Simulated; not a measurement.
NbIr:

```xyz
2
Lattice="2.8503 0.0000 0.0000 0.0000 2.8503 0.0000 0.0000 0.0000 3.8610" Properties=species:S:1:pos:R:3 pbc="T T T"
Ir    0.0000    0.0000    0.0000
Nb    1.4252    1.4252    1.9305
```

Base run:

| Quantity | Value |
| --- | --- |
| Program | unnamed code |
| Functional | PBE |
| Potentials or basis | built-in PAW |
| Cutoff | 350 eV |
| Density cutoff | 1400 eV |
| k mesh | 9 × 9 × 7 |
| Occupations | fermi-dirac, width 0.05 eV |
| Spin | no spin polarisation |

Its results: band gap on the k mesh none (metal or under the smearing width); pressure 6.2 GPa.

The run is repeated on the same cell with these changes: functional from PBE to RPBE; cutoff from 350 eV to 420 eV (not typed: the program's choice for these potentials). What comes out?

Band gap on the k mesh none (metal or under the smearing width); pressure 9.8 GPa.

RPBE binds less tightly than PBE, so the same cell stands under more pressure.

Caveats: the cutoff lies under the one recommended for these potentials (some runs); spin-orbit coupling is left out, which moves the levels of the heavy elements (some runs); the PAW data sets come from PBE, with cores solved anew for the run's functional, which leaves a small shift of forces and pressure (some runs).

Wall times with 2 atoms in the input: PBE single point, 0.7 s; RPBE band structure, 2.2 s. They ran on 2 threads of Arm Neoverse V2. Launch command: `dft run input.yaml --threads 2 --pin off --max-ram 5632MiB --backend cpu --events-out ev --progress --plain --runs-dir out`. The times give a sense of scale, and aren't a controlled comparison. The hosts were shared with other jobs. The program was a development build.
